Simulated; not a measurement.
**Relaxing LiBi**

The calculation used DFT PBE, scalar-relativistic, plane waves, PAW. Run with 420 eV cutoff, 12×12×10 k-mesh, Gaussian smearing of 0.10 eV, no spin polarisation.

What was changed: uniaxial strain along a, with b, c and atoms relaxed: -2.0 %.

Spin–orbit coupling is left out, which can shift energies with elements as heavy as these.

Input:

```yaml
crystal:
  lattice:
    - [3.2819119795, 0.0, 0.0]
    - [0.0, 3.3656342239, 0.0]
    - [0.0, 0.0, 4.3279819153]
  atoms:
    - { symbol: Li, position: [0.5, 0.5, 0.5] }
    - { symbol: Bi, position: [0.0, 0.0, 0.0] }
basis:
  ecutwfc: 420
kpoints:
  mp_grid: { grid: [12, 12, 10] }
hamiltonian:
  xc: pbe
scf:
  occupations: { method: gaussian, width: 0.1 }
output:
  forces: true
  stress: true
  eigenvalues: true
relax:
  adjacent_minimum: "off"
  f_tol: 0.008
  max_steps: 40
  cell: { stress_tol: 0.05, fix: [a, angles] }
```

F is the free energy. Steps run on the plane waves of an earlier cell, but the last one, and at times one on the way, on a freshly chosen basis, so a repeated geometry can differ a little in energy. The held parts of the cell keep their stress, so P needn't end at zero.

Steps:

| step | F − F(1) (eV) | largest force component (eV/Å) | V (Å³/atom) | P (GPa) |
| --- | --- | --- | --- | --- |
| 1 | 0.0000 | 0.000 | 23.903 | 0.52 |
| 2 | -0.0005 | 0.000 | 24.058 | 0.26 |
| 3 | -0.0006 | 0.000 | 24.057 | 0.23 |
| 4 | -0.0008 | 0.000 | 24.015 | 0.24 |
| 5 | -0.0008 | 0.000 | 24.015 | 0.24 |

Relaxed structure:

```xyz
2
Lattice="3.2819 0.0000 0.0000 0.0000 3.4121 0.0000 0.0000 0.0000 4.2891" Properties=species:S:1:pos:R:3 pbc="T T T"
Li    1.6410    1.7060    2.1445
Bi    0.0000    0.0000    0.0000
```

The structure is orthorhombic, space group Pmmm (No. 47). The conventional cell has a = 3.282 Å, b = 3.412 Å, c = 4.289 Å, α = 90.00°, β = 90.00°, γ = 90.00°. Li (site symmetry mmm) is surrounded by 8 Bi at 3.19 Å and 4 Li at 3.28 to 3.41 Å. Bi (site symmetry mmm) is surrounded by 8 Li at 3.19 Å and 4 Bi at 3.28 to 3.41 Å.

The run converged. The run took roughly 60 core-seconds.